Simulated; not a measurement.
# PtS under changes of volume

One of the cells (18.672 Å³/atom); the others are scaled copies at fixed shape and fractional positions:

```
CELL_PARAMETERS angstrom
3.49446 0.00000 0.00000
0.00000 3.49446 0.00000
0.00000 0.00000 6.11629
ATOMIC_POSITIONS crystal
Pt 0.00000 0.50000 0.00000
Pt 0.50000 0.00000 0.50000
S 0.00000 0.00000 0.25000
S 0.00000 0.00000 0.75000
```

The cell comes from a database or a generator and needn't be the stable form of this composition.

- Program: an electronic-structure code
- Functional: LDA
- Potentials or basis: all-electron LAPW, scalar-relativistic
- Cutoff: 281 eV (chosen from the basis error)
- Basis error allowed: 0.002 eV/atom
- k mesh: 8 × 8 × 5
- Occupations: fermi-dirac, width 0.05 eV
- Spin: no spin polarisation

| volume (Å³/atom) | energy over the lowest point (meV/atom) | pressure (GPa) | gap on the mesh (eV) |
| --- | --- | --- | --- |
| 17.552 | 5.31 | 4.2 | 0.71 |
| 17.925 | 0.00 | 0.4 | 0.60 |
| 18.298 | ? | ? | ? |
| 18.672 | 13.53 | -5.9 | 0.41 |
| 19.045 | 30.52 | -8.6 | 0.32 |
| 19.419 | 53.25 | -10.9 | 0.24 |
| 19.792 | 81.05 | -12.9 | 0.16 |

What does the run at 18.298 Å³/atom give?

Energy over the lowest point 3.06 meV/atom; pressure -3.0 GPa; gap on the mesh 0.50 eV.

Worked out: A Birch-Murnaghan fit of order 3 (a polynomial in V^(-2/3)) to the other rows has its minimum at 17.97 Å³/atom with B0 = V·E''(V) = 170 GPa and B' = 5.0 at fixed shape and positions, which overstates the stiffness. It gives 3.06 meV/atom at 18.298 Å³/atom, against the run's 3.06, and -dE/dV = -3.0 GPa, against -3.0. A straight line through the other rows of the gap, of slope -4.57 eV per unit of ln V (its deformation potential), gives 0.51 eV, against the run's 0.50.

Energies are extrapolated to zero smearing.

Caveats: spin-orbit coupling is left out, which moves the levels of the heavy elements; an odd mesh through Γ misses points on the zone boundary, where band edges often lie.

Cost: 7 timed runs behind this (LDA single point; inputs of 4 atoms) needed 26 to 28 s of wall time each (median 26 s), on 2 threads of Arm Neoverse V2. Launch command: `dft run input.yaml --threads 2 --pin off --max-ram 6144MiB --backend cpu --events-out ev --progress --plain --runs-dir out`. The hosts were shared, so the times are rough. The program was a development build.
